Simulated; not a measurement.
**Energy landscape near a InAgS₂ structure**

These are results of DFT PBE, scalar-relativistic, plane waves, PAW, not measurements.

Settings: cutoff 420 eV, Γ-centred mesh 9×9×9 on the computed 4-atom cell, Gaussian smearing of 0.02 eV; no spin polarisation.

Reference cell:

```
CELL_PARAMETERS angstrom
1.87995 1.08539 6.45476
-1.87995 1.08539 6.45476
0.00000 -2.17077 6.45476
ATOMIC_POSITIONS crystal
In 0.00000 0.00000 0.00000
Ag 0.50000 0.50000 0.50000
S 0.73500 0.73500 0.73500
S 0.26500 0.26500 0.26500
```

Each variant moves atoms of this cell by the vectors given, if any (Å), and then applies a symmetric strain (tensor components, Cartesian axes). The reference cell isn't relaxed at this level. Energies are per atom at zero smearing, counted from the lowest variant. Pressure is positive in compression.

1. strain (xx yy zz yz xz xy, %) 0.64 0.64 9.64 0.00 0.00 0.00; moves: S3 (0.000, 0.000, -0.085); S4 (0.000, 0.000, 0.085)
2. strain (xx yy zz yz xz xy, %) -2.14 -0.73 -0.54 0.92 0.00 0.00; moves: In1 (0.000, -0.072, -0.038); Ag2 (0.000, 0.056, 0.010); S3 (0.000, -0.022, -0.020); S4 (0.000, 0.038, 0.048)
3. strain (xx yy zz yz xz xy, %) -6.38 -6.38 2.62 0.00 0.00 0.00; moves: S3 (0.000, 0.000, -0.085); S4 (0.000, 0.000, 0.085)
4. strain (xx yy zz yz xz xy, %) 0.02 0.02 -8.98 0.00 0.00 0.00; moves: S3 (0.000, 0.000, 0.141); S4 (0.000, 0.000, -0.141)

(1) Order the variants by energy, lowest first.

(2) Order them by pressure, highest first.

Answers

(1) 4 (0.0 meV/atom), 1 (14.5 meV/atom), 2 (74.6 meV/atom), 3 (322.2 meV/atom).

(2) 3 (26.12 GPa), 4 (13.29 GPa), 2 (12.61 GPa), 1 (1.69 GPa).

Time and hardware: 4 timed runs behind this (PBE single point; inputs of 4 atoms) needed 19 to 70 s of wall time each, on one thread (processor not recorded). Launch command: `dft run input.yaml --threads 1 --pin off --max-ram 1331MiB --backend cpu --events-out ev --progress --plain --runs-dir out`. The program was a development build.
